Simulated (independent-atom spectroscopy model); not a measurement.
## SbTeRu: electron backscattering and penetration

Material: SbTeRu, density 8.704 g/cm³ (from a DFT-relaxed cell). Monte Carlo simulation with 6000 electron tracks, free-atom Dirac elastic cross sections and the Joy-Luo stopping power; no straggling, secondaries or channelling.

Beam tilt 70° from the normal.

```
beam (keV)  backscatter coefficient  mean exit energy / beam energy  depth holding 99 % of tracks (nm)  median deposition depth (nm)  radius holding 90 % of exits (nm)
         7                     0.64                            0.82                                180                            43                                110
        25                     0.65                            0.84                               1400                           360                                770
        30                     0.66                            0.85                               1900                           490                               1000
```

Run: 1.6 s of CPU time on 1 thread of Intel(R) Xeon(R) Processor @ 2.60GHz (shared host), peak memory 0.87 GiB.
